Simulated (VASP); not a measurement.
Crystal: TlCl.

```xyz
2
Lattice="0.0000 3.2196 3.2196 3.2196 0.0000 3.2196 3.2196 3.2196 0.0000" Properties=species:S:1:pos:R:3 pbc="T T T"
Tl    0.0000    0.0000    0.0000
Cl    3.2196    3.2196    3.2196
```

The cell comes from a database or a generator and needn't be the stable form of this composition.

Base run:

```yaml
Program: VASP 6.6.1
Functional: revPBE
Potentials_or_basis: VASP PAW PBE potentials, release 64 (Tl_d, Cl)
Cutoff: 520 eV
k_mesh: 7 × 7 × 7
Occupations: fermi-dirac, width 0.05 eV
Spin: no spin polarisation
```

Its results: band gap on the k mesh 2.88 eV, direct; pressure 2.1 GPa.

Task: After a change of settings the same cell gave: band gap on the k mesh 2.70 eV, direct; pressure 0.6 GPa. Which change was it?
A. functional from revPBE to r2SCAN
B. functional from revPBE to PW91
C. functional from revPBE to TPSS
D. functional from revPBE to BLYP

Result: B.

PW91 binds more tightly than revPBE, so the same cell stands under less pressure.

Caveats: the PAW data sets were made with another functional, which shifts forces and pressure a little; spin-orbit coupling is left out, which as a rule narrows the gap of such compounds by several tenths of an eV; the mesh misses the band edges, which the band path finds closer together.

Timing: 11 timed runs behind this (inputs of 2 atoms) needed 50 s to 4.1 min of wall time each (median 53 s), on one MPI rank of Intel Xeon 6975P-C (Granite Rapids). For example: PW91 band structure, 52 s; revPBE band structure, 53 s; SCAN band structure, 3.4 min; TPSS band structure, 4.1 min. Each time covers all that its run computed. The hosts were shared, so the times are rough.
